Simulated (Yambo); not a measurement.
## AlAs in Yambo: convergence with bands in self energy

AlAs:

```xyz
2
Lattice="0.0000 2.8304 2.8304 2.8304 0.0000 2.8304 2.8304 2.8304 0.0000" Properties=species:S:1:pos:R:3 pbc="T T T"
As    4.2456    4.2456    4.2456
Al    0.0000    0.0000    0.0000
```

* Program: Yambo 5.3.0
* Task: G0W0 quasiparticle levels
* Functional: PBEsol
* Potentials or basis: PseudoDojo 0.4 SR PBEsol stringent
* Cutoff: 1415 eV
* Density cutoff: 5660 eV
* k mesh: 4 × 4 × 4
* Occupations: fixed
* Spin: no spin polarisation
* k mesh of the self-consistent run: 8 × 8 × 8
* Random integration of the Coulomb term: yes
* Direction of the field or of q to 0: x + y + z
* Broadening: 0.1 eV
* States corrected: Γ and the k points of the band edges
* Frequency dependence of W: plasmon pole
* Terminator of the band sum in the self-energy: none
* Quasiparticle equation: linearised (Newton)
* Imaginary frequency of the plasmon-pole fit: 27.2114 eV
* Bands in the response: 213
* Bands in the self-energy: 33
* Cutoff of the response matrix: 18 Ry
* Cutoff of exchange and Vxc: 104 Ry
* Bands corrected (first, last): [13, 14]

These are the settings of the first run; the series varies bands in self energy, with any setting tied to it.

| bands in self energy | quasiparticle gap at the points computed (eV) |
| --- | --- |
| 33 | 1.538 |
| 53 | 1.690 |
| 93 | 1.806 |
| 213 | 1.879 |

Not settled before the last step: the quasiparticle gap at the points computed (to 0.05 eV). The tightest run that finished is the yardstick and may itself not be fully converged.

Caveat, for the tightest run too: the k mesh is coarse (spacing up to 0.48 Å⁻¹), so the values aren't converged; this version prints the column dSc/dw multiplied by 27.2.

Cost: 4 timed runs behind this (inputs of 2 atoms) needed 89 s to 33 min of wall time each, on one thread of Intel Xeon Platinum 8259CL (Skylake/Cascade Lake). The hosts were shared with other jobs. The ground-state runs before Yambo's aren't counted.
